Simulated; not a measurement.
**Ga: changes ranked by their effect on the pressure**

```
CELL_PARAMETERS angstrom
1.45000 -4.06500 0.00000
1.45000 4.06500 0.00000
0.00000 0.00000 3.17000
ATOMIC_POSITIONS crystal
Ga 0.86700 0.13300 0.25000
Ga 0.13300 0.86700 0.75000
```

Atoms are numbered in the order listed.

Structure: COD 9012485, as refined from experiment and not relaxed.

The calculation used DFT, PBE, all-electron LAPW, scalar-relativistic.

Numerical set-up: a Γ-centred 15×15×13 k mesh, Fermi–Dirac smearing of 0.05 eV, basis error target 0.25 meV/atom, no spin polarisation.

In this reference run the pressure is 1.6 GPa (positive in compression). Each change below is made alone, on the same k mesh, with fractional coordinates held unless an atom is moved; x, y and z are the Cartesian axes.

Problem. One change shifts the pressure by -1.0 GPa. Which?
A. volume scaled by 1.02
B. no relativity
C. functional r2scan
D. functional pbesol
E. volume scaled by 0.98
F. functional lda

Solution. A. The others give: functional r2scan, -3.2 GPa; no relativity, 0.0 GPa; functional lda, -5.4 GPa; functional pbesol, -3.5 GPa; volume scaled by 0.98, +1.2 GPa.

Cost: 7 timed runs behind this (inputs of 2 atoms) needed 98 s to 2.2 min of wall time each (median 1.8 min), on one thread of Arm Neoverse V2 (where recorded). Launch command: `dft run input.yaml --threads 1 --pin off --max-ram 2048MiB --backend cpu --events-out ev --progress --plain --runs-dir out`. Some hosts were shared with other jobs. The program was a development build.
